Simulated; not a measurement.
TiPd:

```xyz
2
Lattice="3.1800 0.0000 0.0000 0.0000 3.1800 0.0000 0.0000 0.0000 3.1800" Properties=species:S:1:pos:R:3 pbc="T T T"
Pd    0.0000    0.0000    0.0000
Ti    1.5900    1.5900    1.5900
```

Base run:

```yaml
Program: an electronic-structure code
Functional: r2SCAN
Potentials_or_basis: all-electron LAPW, scalar-relativistic
Cutoff: 253 eV (chosen from the basis error)
Basis_error_allowed: 0.001 eV/atom
k_mesh: 8 × 8 × 8
Occupations: fermi-dirac, width 0.05 eV
Spin: no spin polarisation
```

Its results: pressure -3.5 GPa.

Task: The run is repeated on the same cell with these changes: functional from r2SCAN to revPBE. What comes out?

Result: Pressure 2.2 GPa.

Of two timed runs behind this, the shorter took 8.2 s of wall time and the longer 11 s, on one thread of Intel Xeon 6975P-C (Granite Rapids) or Intel Xeon Platinum 8488C (Sapphire Rapids). Shared hosts; development build.
